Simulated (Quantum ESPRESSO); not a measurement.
MgAu under changes of volume

One of the cells (17.307 Å³/atom); the others are scaled copies at fixed shape and fractional positions:

```
CELL_PARAMETERS angstrom
3.25900 0.00000 0.00000
0.00000 3.25900 0.00000
0.00000 0.00000 3.25900
ATOMIC_POSITIONS crystal
Au 0.00000 0.00000 0.00000
Mg 0.50000 0.50000 0.50000
```

- Program: Quantum ESPRESSO 7.5
- Functional: LDA
- Potentials or basis: GBRV 1.5 LDA
- Cutoff: 612 eV
- Density cutoff: 4898 eV
- k mesh: 8 × 8 × 8
- Occupations: fermi-dirac, width 0.05 eV
- Spin: no spin polarisation

| volume (Å³/atom) | energy over the lowest point (meV/atom) | pressure (GPa) |
| --- | --- | --- |
| 16.269 | 3.55 | 2.7 |
| 16.615 | 0.00 | 0.4 |
| 16.961 | 1.15 | -1.6 |
| 17.307 | ? | ? |
| 17.653 | 15.45 | -5.0 |
| 17.999 | 27.65 | -6.4 |
| 18.345 | 42.68 | -7.7 |

What does the run at 17.307 Å³/atom give?

Energy over the lowest point 6.52 meV/atom; pressure -3.4 GPa.

Worked out: A Birch-Murnaghan fit of order 3 (a polynomial in V^(-2/3)) to the other rows has its minimum at 16.70 Å³/atom with B0 = V·E''(V) = 102 GPa and B' = 5.1. It gives 6.47 meV/atom at 17.307 Å³/atom, against the run's 6.52, and -dE/dV = -3.3 GPa, against -3.4.

Energies are extrapolated to zero smearing.

Time and hardware: 7 timed runs behind this (LDA single point; inputs of 2 atoms) needed 9.6 to 12 s of wall time each (median 11 s), on 2 MPI ranks of Arm Neoverse V1. Launch command: `OMP_NUM_THREADS=1 mpirun -n 2 pw.x -nk 2 -in pw.in > pw.out`. The hosts were shared, so the times are rough.
